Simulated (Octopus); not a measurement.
# SiOs (Pm-3m) in Octopus: equation of state

How stiff is SiOs in PBEsol, and what volume does it want? The cell is scaled to several volumes.

All numbers are computed with Octopus 16.4; they aren't measurements. Logs are shortened: lines on timing, memory, paths and dates and some standing lists are left out, and cuts for length are marked.

### 1 The crystal as given

Symmetry: Pm-3m, No. 221, cubic system. Conventional cell: a = 2.938 Å, b = 2.938 Å, c = 2.938 Å, α = 90.00°, β = 90.00°, γ = 90.00°. Os (site symmetry m-3m) has 8 Si at 2.54 Å as nearest neighbours. Si (site symmetry m-3m) is surrounded by 8 Os at 2.54 Å.

The cell comes from a database or a generator and needn't be the stable form of this composition.

### 2 Equation of state, PBEsol, 12.68 Å³/atom

File inp:

```
CalculationMode = gs
UnitsOutput = eV_Angstrom
PeriodicDimensions = 3
ExperimentalFeatures = yes
PseudopotentialSet = pseudodojo_pbesol
%LatticeParameters
 1*angstrom | 1*angstrom | 1*angstrom
%
%LatticeVectors
 2.937789 | 0 | 0
 0 | 2.937789 | 0
 0 | 0 | 2.937789
%
%ReducedCoordinates
 "Os" | 0 | 0 | 0
 "Si" | 0.5 | 0.5 | 0.5
%
%Spacing
 0.12240787*angstrom | 0.12240787*angstrom | 0.12240787*angstrom
%
DerivativesOrder = 8
%KPointsGrid
 9 | 9 | 9
%
KPointsUseSymmetries = yes
XCFunctional = gga_x_pbe_sol + gga_c_pbe_sol
SmearingFunction = fermi_dirac
Smearing = 0.05*eV
ExtraStates = 8
Eigensolver = chebyshev_filter
ConvRelDens = 3e-7
MaximumIter = 120
```

Potentials or basis: pseudodojo_pbesol (PseudoDojo 0.4, PBEsol).

On the command line:

```sh
$ OMP_NUM_THREADS=1 octopus > out.log
```

out.log:

```text
Running octopus

Version                : 16.4
Optional libraries     :

************************** Calculation Mode **************************
Input: [CalculationMode = gs]
**********************************************************************

Input: [SpinComponents = unpolarized]

******************************* Space ********************************
Octopus will run in 3 dimension(s).
Octopus will treat the system as periodic in 3 dimension(s).
**********************************************************************

Input: [AllElectronType = no]
Input: [PseudopotentialSet = pseudodojo_pbesol]
Reading Coordinates from ReducedCoordinates block

****************************** Species *******************************
  Species 'Os'
    type             : pseudopotential
    file             : 'Os.upf'
    file format      : UPF2
    valence charge   : 16.0
    atomic number    :  76
    form on file     : kleinman-bylander
    lmax             : 3
    llocal           : -1
    projectors per l : 2
    total projectors : 8
    application form : kleinman-bylander
    orbitals         : 10
    bound orbitals   : 10

  Species 'Si'
    type             : pseudopotential
    file             : 'Si.upf'
    file format      : UPF2
    valence charge   : 4.0
    atomic number    :  14
    form on file     : kleinman-bylander
    lmax             : 2
    llocal           : -1
    projectors per l : 2
    total projectors : 6
    application form : kleinman-bylander
    orbitals         :  4
    bound orbitals   :  4

**********************************************************************

***************************** Symmetries *****************************
Space group No.  221
International: Pm-3m
Schoenflies: Oh^1
Info: The system has    48 symmorphic symmetries that can be used.
  Index                Rotation matrix                      Fractional translations
    1 :     1   0   0     0   1   0     0   0   1      0.000000    0.000000    0.000000
    2 :    -1   0   0     0  -1   0     0   0  -1      0.000000    0.000000    0.000000
    3 :     0   1   0    -1   0   0     0   0   1      0.000000    0.000000    0.000000
    4 :     0  -1   0     1   0   0     0   0  -1      0.000000    0.000000    0.000000
    5 :    -1   0   0     0  -1   0     0   0   1      0.000000    0.000000    0.000000
    6 :     1   0   0     0   1   0     0   0  -1      0.000000    0.000000    0.000000
[... 40 lines left out ...]
   47 :     1   0   0     0   0   1     0  -1   0      0.000000    0.000000    0.000000
   48 :    -1   0   0     0   0  -1     0   1   0      0.000000    0.000000    0.000000
Info: The system also has     0 nonsymmorphic symmetries (not used for electrons).
**********************************************************************

Input: [CurvMethod = curv_affine]
Input: [DerivativesStencil = stencil_star]

****************************** Lattice *******************************
  Lattice Vectors [A]
    2.937789    0.000000    0.000000
    0.000000    2.937789    0.000000
    0.000000    0.000000    2.937789
  Cell volume =            25.3549 [A^3]
  Reciprocal-Lattice Vectors [A^-1]
    2.138746    0.000000    0.000000
    0.000000    2.138746    0.000000
    0.000000    0.000000    2.138746
  Cell angles [degree]
    alpha =   90.000
    beta  =   90.000
    gamma =   90.000
**********************************************************************

Checking if the generated full k-point grid is symmetric

    35 k-points generated from parameters :
 ---------------------------------------------------
    n =    9    9    9

    s1  =  0.50  0.50  0.50

[... 131 lines left out ...]
Input: [LCAOMaximumOrbitalRadius = 10.58 A]

** Warning:
**   Cannot do LCAO for all states because there are not enough atomic orbitals.
**   Required: 18. Available: 14. 4 orbitals will be randomized.

Info: Unnormalized total charge =     19.994691
Info: Renormalized total charge =     20.000000

** Warning:
**   Symmetrization discrepancy ratio (scalar) =  2.07384E-04

Info: Setting up Hamiltonian.
Info: Performing initial LCAO calculation with     14 orbitals.
Info: Getting Hamiltonian matrix elements.

Eigenvalues [eV]
 #st  Spin   Eigenvalue      Occupation
#k =       1, k = (  0.000000,  0.000000,  0.000000)
   1   --   -72.734968       2.000000
   2   --   -32.161810       2.000000
   3   --   -32.161810       2.000000
   4   --   -32.161810       2.000000
   5   --    -0.873850       2.000000
   6   --     7.973095       2.000000
   7   --     7.973095       2.000000
   8   --    12.854859       2.000000
   9   --    12.854859       2.000000
  10   --    12.854859       2.000000
  11   --    16.096425       2.000000
  12   --    16.096425       2.000000
  13   --    16.096425       2.000000
  14   --    25.378994       0.000000
#k =       2, k = (  0.111111,  0.000000,  0.000000)
   1   --   -72.711896       2.000000
   2   --   -32.149915       2.000000
   3   --   -32.149915       2.000000
   4   --   -32.082958       2.000000
   5   --    -0.613729       2.000000
   6   --     8.198099       2.000000
   7   --     8.376013       2.000000
   8   --    12.847561       2.000000
   9   --    12.847561       2.000000
  10   --    13.083062       2.000000
  11   --    15.945644       2.000000
  12   --    16.742344       2.000000
  13   --    16.742344       2.000000
  14   --    26.097724       0.000000
[... 33 further k-points ...]
Fermi energy =    19.381853 eV
Generating random wavefunctions for states       15 and above
Orthogonalizing wavefunctions.
Info: Ground-state restart information will be written to 'restart/gs'.
Info: SCF using complex wavefunctions.
Info: Starting SCF iteration.

** Warning:
**   Symmetrization discrepancy ratio (scalar) =  7.15848E-02

*********************** SCF CYCLE ITER #    1 ************************
 etot  = -2.86496194E+03 abs_ev   =  6.23E+01 rel_ev   =  2.58E-01
 ediff =        1.05E+02 abs_dens =  8.89E-01 rel_dens =  4.44E-02
Matrix vector products: 875
Converged eigenvectors: 0

#  State  KPoint  Eigenvalue [eV]  Occupation    Error
      1       1      -72.737158    2.000000   ( 3.5E-07)
      1       2      -72.735781    2.000000   ( 9.2E-06)
      1       3      -72.734408    2.000000   ( 3.7E-06)
      1       4      -72.733037    2.000000   ( 3.8E-06)
      1       5      -72.732295    2.000000   ( 2.4E-05)
      1       6      -72.730928    2.000000   ( 8.7E-06)
      1       7      -72.729565    2.000000   ( 1.4E-05)
      1       9      -72.728327    2.000000   ( 1.8E-05)
[... 23 lines left out ...]
     18      30       34.067224    0.000000   ( 1.9E-01)
     18      31       34.292351    0.000000   ( 1.8E-01)
     18      20       34.322071    0.000000   ( 2.1E-01)
     18      24       35.191011    0.000000   ( 1.4E-01)
     18      18       35.640837    0.000000   ( 2.8E-01)
     18      35       35.941555    0.000000   ( 1.4E-01)
     18       1       35.993862    0.000000   ( 2.9E-01)
     18      34       37.448544    0.000000   ( 2.6E-01)

Density of states:

-------------------------%--------------------------------------------
-------------------------%--------------------------------------------
-------------------------%--------------------------------------------
-------------------------%--------------------------------------------
-------------------------%--------------------------------------------
-------------------------%--------------------------%-----------------
-------------------------%--------------------------%%----------------
%------------------------%------------------------%%%%-%--%--%--------
%------------------------%----------------------%%%%%%-%%%%%%%%%%%----
%------------------------%--------------------%%%%%%%%%%%%%%%%%%%%%%--
                                                      ^

Fermi energy =    13.409699 eV

**********************************************************************

*********************** SCF CYCLE ITER #    2 ************************
 etot  = -2.86125863E+03 abs_ev   =  1.36E+00 rel_ev   =  5.60E-03
 ediff =        1.36E-01 abs_dens =  1.39E-01 rel_dens =  6.94E-03
Matrix vector products: 875
Converged eigenvectors: 0
[... 151 lines left out ...]
*********************** SCF CYCLE ITER #   15 ************************
 etot  = -2.86877713E+03 abs_ev   =  6.44E-05 rel_ev   =  2.61E-07
 ediff =        5.13E-06 abs_dens =  1.60E-06 rel_dens =  8.01E-08
Matrix vector products: 875
Converged eigenvectors: 1

#  State  KPoint  Eigenvalue [eV]  Occupation    Error
      1       1      -73.316019    2.000000   ( 7.2E-08)
      1       2      -73.314691    2.000000   ( 7.0E-08)
      1       3      -73.313366    2.000000   ( 7.0E-08)
      1       4      -73.312043    2.000000   ( 7.0E-08)
      1       5      -73.311327    2.000000   ( 6.9E-08)
      1       6      -73.310009    2.000000   ( 6.9E-08)
      1       7      -73.308692    2.000000   ( 7.0E-08)
      1       9      -73.307499    2.000000   ( 4.3E-08)
[... 23 lines left out ...]
     18      31       30.185336    0.000000   ( 2.0E-02)
     18       2       30.202208    0.000000   ( 4.6E-02)
     18      32       30.274561    0.000000   ( 3.1E-02)
     18      29       30.961717    0.000000   ( 5.1E-02)
     17       1       31.029775    0.000000   ( 9.4E-03)
     18       1       31.217734    0.000000   ( 2.8E-02)
     18      34       31.844236    0.000000   ( 5.5E-02)
     18      35       34.376533    0.000000   ( 2.4E-02)

Density of states:

--------------------------%-------------------------------------------
--------------------------%-------------------------------------------
--------------------------%-------------------------------------------
--------------------------%-------------------------------------------
--------------------------%-------------------------------------------
--------------------------%---------------------------%---------------
--------------------------%--------------------------%%---------------
%-------------------------%------------------------%%%%-%--%%-%%------
%-------------------------%----------------------%-%%%%%%%%%%%%%%%%---
%-------------------------%---------------------%%%%%%%%%%%%%%%%%%%---
                                                       ^

Fermi energy =    13.181287 eV

**********************************************************************

Info: SCF converged in   15 iterations

** Warning:
**   Some of the states are not fully converged!

Info: Number of matrix-vector products:      13125
Info: Finished writing information to 'restart/gs'.

Octopus emitted 19 warnings.
```

Run time: 5.6 min. Hardware: 1 thread of Intel Xeon Platinum 8259CL at 2.50GHz (Skylake/Cascade Lake), shared host; peak memory 0.54 GiB.

Results:

* Free energy: -2868.7812 eV
* Band gap on the k mesh: none (metal or under the smearing width)

### 3 Equation of state, PBEsol, 12.42 Å³/atom (volume scaled by 0.98)

inp: that of step 2 with these lines changed.

```diff
@@ -9,5 +9,5 @@
 %LatticeVectors
- 2.937789 | 0 | 0
- 0 | 2.937789 | 0
- 0 | 0 | 2.937789
+ 2.9180717012 | 0 | 0
+ 0 | 2.9180717012 | 0
+ 0 | 0 | 2.9180717012
 %
@@ -18,3 +18,3 @@
 %Spacing
- 0.12240787*angstrom | 0.12240787*angstrom | 0.12240787*angstrom
+ 0.12158632*angstrom | 0.12158632*angstrom | 0.12158632*angstrom
 %
```

Potentials or basis: pseudodojo_pbesol (PseudoDojo 0.4, PBEsol).

On the command line:

```sh
$ OMP_NUM_THREADS=1 octopus > out.log
```

Wall time 5.4 min (1 thread of Intel Xeon Platinum 8259CL at 2.50GHz (Skylake/Cascade Lake), shared host); peak memory 0.54 GiB.

It converged, with:

```
Free energy            : -2868.7760 eV
Band gap on the k mesh : none (metal or under the smearing width)
```

### 4 Equation of state, PBEsol, 12.93 Å³/atom (volume scaled by 1.02)

inp: that of step 3 with these lines changed.

```diff
@@ -9,5 +9,5 @@
 %LatticeVectors
- 2.9180717012 | 0 | 0
- 0 | 2.9180717012 | 0
- 0 | 0 | 2.9180717012
+ 2.9572451233 | 0 | 0
+ 0 | 2.9572451233 | 0
+ 0 | 0 | 2.9572451233
 %
@@ -18,3 +18,3 @@
 %Spacing
- 0.12158632*angstrom | 0.12158632*angstrom | 0.12158632*angstrom
+ 0.12321855*angstrom | 0.12321855*angstrom | 0.12321855*angstrom
 %
```

On the command line:

```sh
$ OMP_NUM_THREADS=1 octopus > out.log
```

Run time: 6.2 min. Hardware: 1 thread of Intel Xeon Platinum 8259CL at 2.50GHz (Skylake/Cascade Lake), shared host; peak memory 0.53 GiB.

It converged, with:

| Property | Result |
| --- | --- |
| Free energy | -2868.7685 eV |
| Band gap on the k mesh | none (metal or under the smearing width) |

### 5 Equation of state, PBEsol, 12.17 Å³/atom (volume scaled by 0.96)

inp: that of step 4 with these lines changed.

```diff
@@ -9,5 +9,5 @@
 %LatticeVectors
- 2.9572451233 | 0 | 0
- 0 | 2.9572451233 | 0
- 0 | 0 | 2.9572451233
+ 2.8980842815 | 0 | 0
+ 0 | 2.8980842815 | 0
+ 0 | 0 | 2.8980842815
 %
@@ -18,3 +18,3 @@
 %Spacing
- 0.12321855*angstrom | 0.12321855*angstrom | 0.12321855*angstrom
+ 0.12075351*angstrom | 0.12075351*angstrom | 0.12075351*angstrom
 %
```

On the command line:

```sh
$ OMP_NUM_THREADS=1 octopus > out.log
```

Wall time 5.3 min (1 thread of Intel Xeon Platinum 8259CL at 2.50GHz (Skylake/Cascade Lake), shared host); peak memory 0.54 GiB.

Results (log left out):

```
Free energy            : -2868.7488 eV
Band gap on the k mesh : none (metal or under the smearing width)
```

### 6 Equation of state, PBEsol, 13.18 Å³/atom (volume scaled by 1.04)

inp: that of step 5 with these lines changed.

```diff
@@ -9,5 +9,5 @@
 %LatticeVectors
- 2.8980842815 | 0 | 0
- 0 | 2.8980842815 | 0
- 0 | 0 | 2.8980842815
+ 2.9764485518 | 0 | 0
+ 0 | 2.9764485518 | 0
+ 0 | 0 | 2.9764485518
 %
@@ -18,3 +18,3 @@
 %Spacing
- 0.12075351*angstrom | 0.12075351*angstrom | 0.12075351*angstrom
+ 0.12401869*angstrom | 0.12401869*angstrom | 0.12401869*angstrom
 %
```

Potentials or basis: pseudodojo_pbesol (PseudoDojo 0.4, PBEsol).

On the command line:

```sh
$ OMP_NUM_THREADS=1 octopus > out.log
```

Run time: 6.1 min. Hardware: 1 thread of Intel Xeon Platinum 8259CL at 2.50GHz (Skylake/Cascade Lake), shared host; peak memory 0.54 GiB.

The run converged. Its results:

```yaml
Free_energy: -2868.7378 eV
Band_gap_on_the_k_mesh: none (metal or under the smearing width)
```

### 7 Equation of state, PBEsol, 11.92 Å³/atom (volume scaled by 0.94)

inp: that of step 6 with these lines changed.

```diff
@@ -9,5 +9,5 @@
 %LatticeVectors
- 2.9764485518 | 0 | 0
- 0 | 2.9764485518 | 0
- 0 | 0 | 2.9764485518
+ 2.8778172947 | 0 | 0
+ 0 | 2.8778172947 | 0
+ 0 | 0 | 2.8778172947
 %
@@ -18,3 +18,3 @@
 %Spacing
- 0.12401869*angstrom | 0.12401869*angstrom | 0.12401869*angstrom
+ 0.11990905*angstrom | 0.11990905*angstrom | 0.11990905*angstrom
 %
@@ -32 +32,6 @@
 MaximumIter = 120
+%Output
+ density | cube
+ elf | cube
+ potential | cube
+%
```

Potentials or basis: pseudodojo_pbesol (PseudoDojo 0.4, PBEsol).

On the command line:

```sh
$ OMP_NUM_THREADS=1 octopus > out.log
```

out.log:

```text
Running octopus

[... 13 lines left out ...]

Input: [AllElectronType = no]
Input: [PseudopotentialSet = pseudodojo_pbesol]
Reading Coordinates from ReducedCoordinates block

****************************** Species *******************************
  Species 'Os'
    type             : pseudopotential
    file             : 'Os.upf'
    file format      : UPF2
    valence charge   : 16.0
    atomic number    :  76
    form on file     : kleinman-bylander
    lmax             : 3
    llocal           : -1
    projectors per l : 2
    total projectors : 8
[... 557 lines left out ...]
     17       1       32.305398    0.000000   ( 8.7E-03)
     18      29       32.456466    0.000000   ( 2.0E-02)
     18       1       32.468971    0.000000   ( 2.5E-02)
     18      34       33.476960    0.000000   ( 2.9E-02)
     18      35       36.059188    0.000000   ( 8.2E-03)

Density of states:

--------------------------%-------------------------------------------
--------------------------%-------------------------------------------
--------------------------%-------------------------------------------
--------------------------%-------------------------------------------
--------------------------%-------------------------------------------
--------------------------%--------------------------%----------------
--------------------------%--------------------------%%---------------
%-------------------------%------------------------%%%%-%--%%-%%------
%-------------------------%---------------------%-%%%%%-%%%%%%%%%%%---
%-------------------------%--------------------%%%%%%%%%%%%%%%%%%%%---
                                                       ^

Fermi energy =    14.253857 eV

**********************************************************************

Info: SCF converged in   15 iterations

** Warning:
**   Some of the states are not fully converged!

Info: Number of matrix-vector products:      13125
Info: Writing output to static/

Info: Finished writing information to 'restart/gs'.

Octopus emitted 20 warnings.
```

static/info:

```text
**

********************** Brillouin zone sampling ***********************
Dimensions of the k-point grid      =  9  9  9
Total number of k-points            = 729
[... 750 lines left out ...]
      rel_energy =  6.65823907E-09 ( 0.00000000E+00)
      abs_dens =  2.12334166E-07 ( 0.00000000E+00)
      rel_dens =  1.06167083E-08 ( 3.00000000E-07)
      abs_evsum =  1.03725301E-05 ( 0.00000000E+00) [eV]
      rel_evsum =  4.50989403E-08 ( 0.00000000E+00)

Forces on the ions [eV/A]
 Ion                        x              y              z
   1        Os   0.00000000E+00   0.00000000E+00   0.00000000E+00
   2        Si   0.00000000E+00   0.00000000E+00   0.00000000E+00
 ----------------------------------------------------------
 Max abs force   0.00000000E+00   0.00000000E+00   0.00000000E+00
   Total force   0.00000000E+00   0.00000000E+00   0.00000000E+00
```

It took 5.5 min on 1 thread of Intel Xeon Platinum 8259CL at 2.50GHz (Skylake/Cascade Lake), shared host; peak memory 0.54 GiB.

What came out:

| Quantity | Value |
| --- | --- |
| Free energy | -2868.6961 eV |
| Band gap on the k mesh | none (metal or under the smearing width) |

### 8 Equation of state, PBEsol, 13.44 Å³/atom (volume scaled by 1.06)

inp: that of step 7 with these lines changed.

```diff
@@ -9,5 +9,5 @@
 %LatticeVectors
- 2.8778172947 | 0 | 0
- 0 | 2.8778172947 | 0
- 0 | 0 | 2.8778172947
+ 2.995407334 | 0 | 0
+ 0 | 2.995407334 | 0
+ 0 | 0 | 2.995407334
 %
@@ -18,3 +18,3 @@
 %Spacing
- 0.11990905*angstrom | 0.11990905*angstrom | 0.11990905*angstrom
+ 0.12480864*angstrom | 0.12480864*angstrom | 0.12480864*angstrom
 %
@@ -32,6 +32 @@
 MaximumIter = 120
-%Output
- density | cube
- elf | cube
- potential | cube
-%
```

On the command line:

```sh
$ OMP_NUM_THREADS=1 octopus > out.log
```

Run time: 5.9 min. Hardware: 1 thread of Intel Xeon Platinum 8259CL at 2.50GHz (Skylake/Cascade Lake), shared host; peak memory 0.54 GiB.

The run converged. Its results:

```
Free energy            : -2868.6927 eV
Band gap on the k mesh : none (metal or under the smearing width)
```

### 9 Equation of state, PBEsol

Potentials or basis: pseudodojo_pbesol (PseudoDojo 0.4, PBEsol).

No new run: the results of the series are fitted here.

What came out:

| Quantity | Value |
| --- | --- |
| Equilibrium volume | 12.62 Å³/atom |
| Bulk modulus | 310 GPa |
| Pressure derivative of the bulk modulus | 5.5 (rough: it moves with the points fitted) |

Energy against volume, from the lowest point:
```tsv
volume (Å³/atom)	energy (meV/atom)
11.917	42.51
12.170	16.20
12.424	2.60
12.677	0.00
12.931	6.36
13.185	21.66
13.438	44.23
```

Caveat: the number of grid points is fixed, so the spacing changes with the cell, which shifts volumes and moduli.
